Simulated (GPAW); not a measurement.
Crystal: Ti.

```xyz
1
Lattice="-1.6410 1.6410 1.6410 1.6410 -1.6410 1.6410 1.6410 1.6410 -1.6410" Properties=species:S:1:pos:R:3 pbc="T T T"
Ti    0.0000    0.0000    0.0000
```

This isn't the form of Ti at room conditions, which is hcp.

```yaml
Program: GPAW 26.7.0
Task: relaxation of cell and atoms
Functional: PBEsol
Dispersion: D3
Potentials_or_basis: PAW data sets generated in the run's folder for this functional
Cutoff: 600 eV
Basis: pw
k_mesh: 11 × 11 × 11
Occupations: fermi-dirac, width 0.05 eV
Spin: no spin polarisation
```

At the start: pressure -11.4 GPa; volume 17.68 Å³/atom.

Task: Where does the relaxation end?

Result: Over 4 steps the energy falls by 66.9 meV/atom and the volume is 15.75 Å³/atom (-10.9 %); space group Im-3m (No. 229, to 0.05 Å).

The path:
```csv
step,energy change (eV),largest force (eV/Å),pressure (GPa),volume (Å³)
1,0.0000,0.0000,-11.41,17.68
2,-0.0492,0.0000,-6.75,16.75
3,-0.0661,0.0000,0.83,15.64
4,-0.0669,0.0000,-0.04,15.75
```

Final structure:
```xyz
1
Lattice="-1.5790 1.5790 1.5790 1.5790 -1.5790 1.5790 1.5790 1.5790 -1.5790" Properties=species:S:1:pos:R:3 pbc="T T T"
Ti    0.0000    0.0000    0.0000
```

Caveat: the real-space grid changes only in steps as the cell moves; pairwise dispersion overbinds metals, which lowers pressure and volume.

The PBEsol+D3 cell relaxation behind this took 29 s of wall time on one thread of Intel Xeon Platinum 8375C (Ice Lake). The host was shared with other jobs.
